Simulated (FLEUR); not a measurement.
# CuPd (Cmmm) in FLEUR: notebook

Runs on CuPd. Level: SCAN. Tasks: band structure, equation of state.

All numbers are computed with FLEUR MaX-R8.1 (later development tree); they aren't measurements. Logs are shortened: lines on timing, memory, paths and dates and some standing lists are left out, and cuts for length are marked.

**1. The structure**

Symmetry: Cmmm, No. 65, orthorhombic system. The conventional cell has a = 3.035 Å, b = 4.394 Å, c = 4.188 Å, α = 90.00°, β = 90.00°, γ = 90.00°. Pd (site symmetry mmm) has 4 Cu at 2.59 Å and 4 Pd at 2.67 Å as nearest neighbours. Around Cu (site symmetry mmm) lie 4 Pd at 2.59 Å and 4 Cu at 2.67 Å.

The cell comes from a database or a generator and needn't be the stable form of this composition.

**2. Band structure, SCAN**

inp.xml

```xml
<?xml version="1.0" encoding="UTF-8" standalone="no"?>
<fleurInput fleurInputVersion="0.39">
   <comment>
      CuPd                                                                                                
   </comment>
   <calculationSetup>
      <cutoffs Kmax="4.71" Gmax="14.6" GmaxXC="14.6" numbands="0"/>
      <scfLoop itmax="80" minDistance="0.0001" maxIterBroyd="30" imix="Anderson" alpha="0.05" precondParam="0.0" spinf="2.0" sdNocoIR="T"/>
      <coreElectrons ctail="F" frcor="F" kcrel="0" coretail_lmax="0"/>
      <xcFunctional name="LibXC" relativisticCorrections="F">
         <LibXCName exchange="mgga_x_scan" correlation="mgga_c_scan"/>
         <AuxGGA exchange="117" correlation="130"/>
      </xcFunctional>
      <magnetism jspins="1"/>
      <soc l_soc="F" theta="0.0" phi="0.0" spav="F"/>
      <expertModes spex="0" secvar="F"/>
      <geometryOptimization l_f="F" forcealpha="1.0" forcemix="BFGS" epsdisp="0.00001" epsforce="0.00001"/>
      <ldaU l_linMix="F" mixParam="0.05" spinf="1.0"/>
   </calculationSetup>
   <cell>
      <bzIntegration valenceElectrons="37.0" mode="hist" fermiSmearingEnergy="0.00183747">
         <kPointListSelection listName="default-1"/>
         <!-- k-points included here -->
         <xi:include xmlns:xi="http://www.w3.org/2001/XInclude" href="kpts.xml"> </xi:include>
      </bzIntegration>
      <!-- symmetry operations included here -->
[... 36 lines left out ...]
         <lo type="SCLO" l="0" n="3" eDeriv="0"/>
         <lo type="SCLO" l="1" n="3" eDeriv="0"/>
         <lo type="SCLO" l="1" n="3" eDeriv="1"/>
         <lo type="SCLO" l="2" n="3" eDeriv="2"/>
         <lo type="SCLO" l="3" n="4" eDeriv="2"/>
      </species>
   </atomSpecies>
   <atomGroups>
      <atomGroup species="Palladium (Pd)">
         <relPos label="                   1">1.000/2.000 1.000/2.000 1.000/2.000</relPos>
         <force calculate="T" relaxXYZ="TTT"/>
      </atomGroup>
      <atomGroup species="Copper (Cu)">
         <relPos label="                   2">.0000000000 .0000000000 .0000000000</relPos>
         <force calculate="T" relaxXYZ="TTT"/>
      </atomGroup>
   </atomGroups>
   <output dos="F" band="F" slice="F">
      <checks vchk="F" cdinf="F"/>
      <bandDOS minEnergy="-.5*Htr" maxEnergy="0.5*Htr" sigma="0.015" storeEVData="T"/>
      <vacuumDOS vacdos="F" integ="F" star="F" nstars="0" locx1="0.0" locy1="0.0" locx2="0.0" locy2="0.0" nstm="0" tworkf="0.0"/>
      <unfoldingBand unfoldBand="F" supercellX="1" supercellY="1" supercellZ="1"/>
      <plotting iplot="0" polar="F">
         <plot TwoD="T" vec1="  1.0  0.0  0.0" vec2="  0.0  1.0  0.0" vec3="  0.0  0.0  1.0" zero="  0.0  0.0  0.0" file="plot"/>
      </plotting>
      <chargeDensitySlicing numkpt="0" minEigenval="0.0" maxEigenval="0.0" nnne="0" pallst="F"/>
      <specialOutput eonly="F"/>
      <moessbauerParams electricFieldGradient="T" isomerShift="T" coreHyperfine="T" valenceHyperfine="T"/>
      <magneticCircularDichroism mcd="F" energyLo="-10.0" energyUp="0.0"/>
   </output>
  <!-- We include the file relax.xml here to enable relaxations (see documentation) -->
  <xi:include xmlns:xi="http://www.w3.org/2001/XInclude" href="relax.xml"> <xi:fallback/> </xi:include>
</fleurInput>
```

crystal.txt

```
CuPd
&input cartesian=F /
1.5173270000  -2.1969700000  0.0000000000
1.5173270000  2.1969700000  0.0000000000
0.0000000000  0.0000000000  4.1879990000
1.8897261246
1.0 1.0 1.0

2
46 0.5000000000  0.5000000000  0.5000000000
29 0.0000000000  0.0000000000  0.0000000000

&kpt div1=11 div2=11 div3=7 gamma=T /
```

inp.xml (bands)

```
<?xml version="1.0" encoding="UTF-8" standalone="no"?>
<fleurInput fleurInputVersion="0.39">
   <comment>
      CuPd                                                                                                
   </comment>
   <calculationSetup>
      <cutoffs Kmax="4.71" Gmax="14.6" GmaxXC="14.6" numbands="0"/>
      <scfLoop itmax="80" minDistance="0.0001" maxIterBroyd="30" imix="Anderson" alpha="0.05" precondParam="0.0" spinf="2.0" sdNocoIR="T"/>
      <coreElectrons ctail="F" frcor="F" kcrel="0" coretail_lmax="0"/>
      <xcFunctional name="LibXC" relativisticCorrections="F">
         <LibXCName exchange="mgga_x_scan" correlation="mgga_c_scan"/>
         <AuxGGA exchange="117" correlation="130"/>
      </xcFunctional>
      <magnetism jspins="1"/>
      <soc l_soc="F" theta="0.0" phi="0.0" spav="F"/>
      <expertModes spex="0" secvar="F"/>
      <geometryOptimization l_f="F" forcealpha="1.0" forcemix="BFGS" epsdisp="0.00001" epsforce="0.00001"/>
      <ldaU l_linMix="F" mixParam="0.05" spinf="1.0"/>
   </calculationSetup>
   <cell>
      <bzIntegration valenceElectrons="37.0" mode="hist" fermiSmearingEnergy="0.00183747">
         <kPointListSelection listName="path-1"/>
         <!-- k-points included here -->
         <xi:include xmlns:xi="http://www.w3.org/2001/XInclude" href="kpts.xml"> </xi:include>
      </bzIntegration>
      <!-- symmetry operations included here -->
      <xi:include xmlns:xi="http://www.w3.org/2001/XInclude" href="sym.xml"> </xi:include>
[... 35 lines left out ...]
         <lo type="SCLO" l="0" n="3" eDeriv="0"/>
         <lo type="SCLO" l="1" n="3" eDeriv="0"/>
         <lo type="SCLO" l="1" n="3" eDeriv="1"/>
         <lo type="SCLO" l="2" n="3" eDeriv="2"/>
         <lo type="SCLO" l="3" n="4" eDeriv="2"/>
      </species>
   </atomSpecies>
   <atomGroups>
      <atomGroup species="Palladium (Pd)">
         <relPos label="                   1">1.000/2.000 1.000/2.000 1.000/2.000</relPos>
         <force calculate="T" relaxXYZ="TTT"/>
      </atomGroup>
      <atomGroup species="Copper (Cu)">
         <relPos label="                   2">.0000000000 .0000000000 .0000000000</relPos>
         <force calculate="T" relaxXYZ="TTT"/>
      </atomGroup>
   </atomGroups>
   <output dos="F" band="T" slice="F">
      <checks vchk="F" cdinf="F"/>
      <bandDOS minEnergy="-.5*Htr" maxEnergy="0.5*Htr" sigma="0.015" storeEVData="T"/>
      <vacuumDOS vacdos="F" integ="F" star="F" nstars="0" locx1="0.0" locy1="0.0" locx2="0.0" locy2="0.0" nstm="0" tworkf="0.0"/>
      <unfoldingBand unfoldBand="F" supercellX="1" supercellY="1" supercellZ="1"/>
      <plotting iplot="0" polar="F">
         <plot TwoD="T" vec1="  1.0  0.0  0.0" vec2="  0.0  1.0  0.0" vec3="  0.0  0.0  1.0" zero="  0.0  0.0  0.0" file="plot"/>
      </plotting>
      <chargeDensitySlicing numkpt="0" minEigenval="0.0" maxEigenval="0.0" nnne="0" pallst="F"/>
      <specialOutput eonly="F"/>
      <moessbauerParams electricFieldGradient="T" isomerShift="T" coreHyperfine="T" valenceHyperfine="T"/>
      <magneticCircularDichroism mcd="F" energyLo="-10.0" energyUp="0.0"/>
   </output>
  <!-- We include the file relax.xml here to enable relaxations (see documentation) -->
  <xi:include xmlns:xi="http://www.w3.org/2001/XInclude" href="relax.xml"> <xi:fallback/> </xi:include>
</fleurInput>
```

Potentials or basis: all-electron, FLAPW.

The run is started by

```bash
> inpgen -f crystal.txt -profile fastHighL
> # inp.xml edited to the form shown
> fleur_MPI
> fleur_MPI   # second run, on inp.xml (bands)
```

The log of the run:

```text
Welcome to FLEUR        (www.flapw.de)
      MaX-Release 8.1          (www.max-centre.eu)
 func_ids         267         263         267         263
 MetaGGA potential functional detected - V_tau will be computed
 Auxiliary Potential for radial basis: exchange=         117  correlation=         130
The functional 'SCAN exchange of Sun, Ruzsinszky, and Perdew' is an exchange functional, it belongs to the 'MGGA' family and is defined in the reference(s):
[1] J. Sun, A. Ruzsinszky, and J. P. Perdew.,  Phys. Rev. Lett. 115, 036402 (2015)
The functional 'SCAN correlation of Sun, Ruzsinszky, and Perdew' is a correlation functional, it belongs to the 'MGGA' family and is defined in the reference(s):
[1] J. Sun, A. Ruzsinszky, and J. P. Perdew.,  Phys. Rev. Lett. 115, 036402 (2015)
 Using same functional for VXC and EXC

 ========== k-point set info ==========
 Selected k-point list: default-1
 k-point list type: mesh
 11 x 11 x 7
 Number of k points: 144

 ------------Calculation Setup---------------------------
 Number of MPI-tasks      :            1
 Number of PE/node        :            1
 Number of OMP-threads    :            1
 Most efficient MPI parallelization for:
           1           2           3           4           6           8           9          12          16          18          24          36          48          72         144
 Additional eigenvalue parallelization possible
 Number of basis functions:          415
 Approximate size of matrices (H+S) per k-point:         0.003 GB
 --------------------------------------------------------
The functional 'Hammer, Hansen, and Norskov' is an exchange functional, it belongs to the 'GGA' family and is defined in the reference(s):
[... 6 lines left out ...]
 Reset of history
 Reset of history
 Iteration:     1   Distance:      43.35071770 me/bohr^3
The functional 'Hammer, Hansen, and Norskov' is an exchange functional, it belongs to the 'GGA' family and is defined in the reference(s):
[1] B. Hammer, L. B. Hansen, and J. K. Nørskov.,  Phys. Rev. B 59, 7413 (1999)
The functional 'Perdew, Burke & Ernzerhof' is a correlation functional, it belongs to the 'GGA' family and is defined in the reference(s):
[1] J. P. Perdew, K. Burke, and M. Ernzerhof.,  Phys. Rev. Lett. 77, 3865 (1996)
[2] J. P. Perdew, K. Burke, and M. Ernzerhof.,  Phys. Rev. Lett. 78, 1396 (1997)
 Using same functional for VXC and EXC
 Iteration:     2   Distance:      29.45598763 me/bohr^3
The functional 'Hammer, Hansen, and Norskov' is an exchange functional, it belongs to the 'GGA' family and is defined in the reference(s):
[1] B. Hammer, L. B. Hansen, and J. K. Nørskov.,  Phys. Rev. B 59, 7413 (1999)
The functional 'Perdew, Burke & Ernzerhof' is a correlation functional, it belongs to the 'GGA' family and is defined in the reference(s):
[1] J. P. Perdew, K. Burke, and M. Ernzerhof.,  Phys. Rev. Lett. 77, 3865 (1996)
[2] J. P. Perdew, K. Burke, and M. Ernzerhof.,  Phys. Rev. Lett. 78, 1396 (1997)
 Using same functional for VXC and EXC
 Iteration:     3   Distance:      27.34757593 me/bohr^3
The functional 'Hammer, Hansen, and Norskov' is an exchange functional, it belongs to the 'GGA' family and is defined in the reference(s):
[1] B. Hammer, L. B. Hansen, and J. K. Nørskov.,  Phys. Rev. B 59, 7413 (1999)
The functional 'Perdew, Burke & Ernzerhof' is a correlation functional, it belongs to the 'GGA' family and is defined in the reference(s):
[1] J. P. Perdew, K. Burke, and M. Ernzerhof.,  Phys. Rev. Lett. 77, 3865 (1996)
[2] J. P. Perdew, K. Burke, and M. Ernzerhof.,  Phys. Rev. Lett. 78, 1396 (1997)
 Using same functional for VXC and EXC
 Iteration:     4   Distance:      20.65101022 me/bohr^3
The functional 'Hammer, Hansen, and Norskov' is an exchange functional, it belongs to the 'GGA' family and is defined in the reference(s):
[1] B. Hammer, L. B. Hansen, and J. K. Nørskov.,  Phys. Rev. B 59, 7413 (1999)
The functional 'Perdew, Burke & Ernzerhof' is a correlation functional, it belongs to the 'GGA' family and is defined in the reference(s):
[1] J. P. Perdew, K. Burke, and M. Ernzerhof.,  Phys. Rev. Lett. 77, 3865 (1996)
[2] J. P. Perdew, K. Burke, and M. Ernzerhof.,  Phys. Rev. Lett. 78, 1396 (1997)
 Using same functional for VXC and EXC
 Iteration:     5   Distance:       9.74510661 me/bohr^3
The functional 'Hammer, Hansen, and Norskov' is an exchange functional, it belongs to the 'GGA' family and is defined in the reference(s):
[1] B. Hammer, L. B. Hansen, and J. K. Nørskov.,  Phys. Rev. B 59, 7413 (1999)
The functional 'Perdew, Burke & Ernzerhof' is a correlation functional, it belongs to the 'GGA' family and is defined in the reference(s):
[1] J. P. Perdew, K. Burke, and M. Ernzerhof.,  Phys. Rev. Lett. 77, 3865 (1996)
[2] J. P. Perdew, K. Burke, and M. Ernzerhof.,  Phys. Rev. Lett. 78, 1396 (1997)
 Using same functional for VXC and EXC
 Iteration:     6   Distance:       9.24360150 me/bohr^3
The functional 'Hammer, Hansen, and Norskov' is an exchange functional, it belongs to the 'GGA' family and is defined in the reference(s):
[1] B. Hammer, L. B. Hansen, and J. K. Nørskov.,  Phys. Rev. B 59, 7413 (1999)
The functional 'Perdew, Burke & Ernzerhof' is a correlation functional, it belongs to the 'GGA' family and is defined in the reference(s):
[1] J. P. Perdew, K. Burke, and M. Ernzerhof.,  Phys. Rev. Lett. 77, 3865 (1996)
[2] J. P. Perdew, K. Burke, and M. Ernzerhof.,  Phys. Rev. Lett. 78, 1396 (1997)
 Using same functional for VXC and EXC
[... 47 lines left out ...]
[2] J. P. Perdew, K. Burke, and M. Ernzerhof.,  Phys. Rev. Lett. 78, 1396 (1997)
 Using same functional for VXC and EXC
 Iteration:    14   Distance:       0.00097480 me/bohr^3
The functional 'Hammer, Hansen, and Norskov' is an exchange functional, it belongs to the 'GGA' family and is defined in the reference(s):
[1] B. Hammer, L. B. Hansen, and J. K. Nørskov.,  Phys. Rev. B 59, 7413 (1999)
The functional 'Perdew, Burke & Ernzerhof' is a correlation functional, it belongs to the 'GGA' family and is defined in the reference(s):
[1] J. P. Perdew, K. Burke, and M. Ernzerhof.,  Phys. Rev. Lett. 77, 3865 (1996)
[2] J. P. Perdew, K. Burke, and M. Ernzerhof.,  Phys. Rev. Lett. 78, 1396 (1997)
 Using same functional for VXC and EXC
 Iteration:    15   Distance:       0.00084130 me/bohr^3
The functional 'Hammer, Hansen, and Norskov' is an exchange functional, it belongs to the 'GGA' family and is defined in the reference(s):
[1] B. Hammer, L. B. Hansen, and J. K. Nørskov.,  Phys. Rev. B 59, 7413 (1999)
The functional 'Perdew, Burke & Ernzerhof' is a correlation functional, it belongs to the 'GGA' family and is defined in the reference(s):
[1] J. P. Perdew, K. Burke, and M. Ernzerhof.,  Phys. Rev. Lett. 77, 3865 (1996)
[2] J. P. Perdew, K. Burke, and M. Ernzerhof.,  Phys. Rev. Lett. 78, 1396 (1997)
 Using same functional for VXC and EXC
 Iteration:    16   Distance:       0.00016474 me/bohr^3
The functional 'Hammer, Hansen, and Norskov' is an exchange functional, it belongs to the 'GGA' family and is defined in the reference(s):
[1] B. Hammer, L. B. Hansen, and J. K. Nørskov.,  Phys. Rev. B 59, 7413 (1999)
The functional 'Perdew, Burke & Ernzerhof' is a correlation functional, it belongs to the 'GGA' family and is defined in the reference(s):
[1] J. P. Perdew, K. Burke, and M. Ernzerhof.,  Phys. Rev. Lett. 77, 3865 (1996)
[2] J. P. Perdew, K. Burke, and M. Ernzerhof.,  Phys. Rev. Lett. 78, 1396 (1997)
 Using same functional for VXC and EXC
 Iteration:    17   Distance:       0.00014529 me/bohr^3
The functional 'Hammer, Hansen, and Norskov' is an exchange functional, it belongs to the 'GGA' family and is defined in the reference(s):
[1] B. Hammer, L. B. Hansen, and J. K. Nørskov.,  Phys. Rev. B 59, 7413 (1999)
The functional 'Perdew, Burke & Ernzerhof' is a correlation functional, it belongs to the 'GGA' family and is defined in the reference(s):
[1] J. P. Perdew, K. Burke, and M. Ernzerhof.,  Phys. Rev. Lett. 77, 3865 (1996)
[2] J. P. Perdew, K. Burke, and M. Ernzerhof.,  Phys. Rev. Lett. 78, 1396 (1997)
 Using same functional for VXC and EXC
 Iteration:    18   Distance:       0.00002142 me/bohr^3

 ********************************************************************
 Run finished successfully
 Stop message:
   all done
 ********************************************************************
```

Run time: 3.2 min. Hardware: 1 thread of Arm Neoverse V2, shared host; peak memory 0.09 GiB.

Results:

| Item | Value |
| --- | --- |
| Free energy | -182395.5285 eV |
| Band gap along the path | none (metal or under the smearing width) |
| Valence electrons inside the program's atomic spheres | Pd 16.46; Cu 17.50 (radii Pd 2.34, Cu 2.08 bohr) |

Levels at the corners of the path, in eV from the Fermi level:
| point | band 15 | band 16 | band 17 | band 18 | band 19 | band 20 | band 21 | band 22 |
| --- | --- | --- | --- | --- | --- | --- | --- | --- |
| Γ | -1.51 | -1.50 | -1.05 | -0.76 | 0.01 | 1.22 | 7.09 | 16.12 |
| X | -1.24 | -1.19 | -1.06 | -0.75 | 3.70 | 4.02 | 6.13 | 11.31 |
| S | -1.64 | -1.36 | -1.15 | -0.39 | 0.95 | 2.98 | 9.71 | 10.25 |
| R | -1.01 | -0.72 | -0.54 | 0.35 | 0.43 | 1.31 | 5.77 | 7.32 |
| A | -1.24 | -1.18 | -0.75 | -0.68 | 5.38 | 6.22 | 7.07 | 7.63 |
| Z | -1.70 | -1.70 | -1.52 | -1.39 | -1.32 | -0.80 | 14.50 | 17.12 |
| Γ | -1.51 | -1.50 | -1.05 | -0.76 | 0.01 | 1.22 | 7.09 | 16.12 |
| Y | -1.05 | -0.41 | -0.28 | 0.46 | 0.59 | 5.93 | 8.82 | 8.91 |
| X1 | -1.24 | -1.19 | -1.06 | -0.75 | 3.70 | 4.02 | 6.13 | 11.31 |
| A1 | -1.24 | -1.18 | -0.75 | -0.68 | 5.38 | 6.22 | 7.07 | 7.63 |
| T | -1.79 | -1.42 | -1.04 | 0.57 | 4.82 | 4.90 | 5.04 | 8.18 |
| Y | -1.05 | -0.41 | -0.28 | 0.46 | 0.59 | 5.93 | 8.82 | 8.91 |
| Z | -1.70 | -1.70 | -1.52 | -1.39 | -1.32 | -0.80 | 14.50 | 17.12 |
| T | -1.79 | -1.42 | -1.04 | 0.57 | 4.82 | 4.90 | 5.04 | 8.18 |

Core levels (eV from the Fermi level):
```tsv
atom	levels
1 Pd	1s1/2 -24152.8, 2s1/2 -3524.4, 2p1/2 -3268.4, 2p3/2 -3109.0, 3s1/2 -634.3, 3p1/2 -533.3, 3p3/2 -505.5, 3d3/2 -327.1, 3d5/2 -321.5
2 Cu	1s1/2 -8846.2, 2s1/2 -1058.8, 2p1/2 -926.8, 2p3/2 -906.3
```

Caveat: the meta-GGA is that of a development version, with a GGA for the radial functions and cores and without core tails.

[end of part 1 of 2]
